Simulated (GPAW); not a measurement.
The system is TiS.

```
CELL_PARAMETERS angstrom
3.26717 0.00000 0.00000
-1.63359 2.82945 0.00000
0.00000 0.00000 3.21706
ATOMIC_POSITIONS crystal
Ti 0.66667 0.33333 0.00000
S 0.00000 0.00000 0.50000
```

The cell comes from a database or a generator and needn't be the stable form of this composition.

- Program: GPAW 26.7.0
- Task: single point
- Functional: PBE
- Potentials or basis: GPAW PAW data sets (gpaw-data 1.2.1)
- Cutoff: 600 eV
- Basis: pw
- k mesh: 9 × 9 × 8
- Occupations: fermi-dirac, width 0.05 eV
- Spin: no spin polarisation

On this cell: pressure 0.2 GPa; largest force under 0.003 eV/Å; band gap on the k mesh none (metal or under the smearing width).

The same run follows on a disturbed copy (atoms moved at random, drawn with an rms of 0.05 Å):

```
Ti S
1.0
     3.26717    0.00000    0.00000
    -1.63359    2.82945    0.00000
     0.00000    0.00000    3.21706
Ti S
1 1
Direct
  0.66469 0.32228 0.99974
  0.99691 0.99249 0.49199
```

Question: What does the disturbed cell give?

Answer: The energy (extrapolated to zero smearing) moves by +1.6 meV/atom; pressure 0.3 GPa; largest force 0.225 eV/Å; band gap on the k mesh none (metal or under the smearing width).

Forces on the atoms (eV/Å):
```
Ti  -0.093  0.098 -0.181
S    0.093 -0.098  0.181
```

Stress tensor (GPa, compression positive):
```
 0.52 -0.23  0.05
-0.23  0.03 -0.05
 0.05 -0.05  0.25
```

Of two timed runs behind this (PBE single point; inputs of 2 atoms), the shorter took 11 s of wall time and the longer 74 s, on one thread of Arm Neoverse V2 or Intel Xeon Platinum 8488C (Sapphire Rapids). The hosts were shared, so the times are rough.
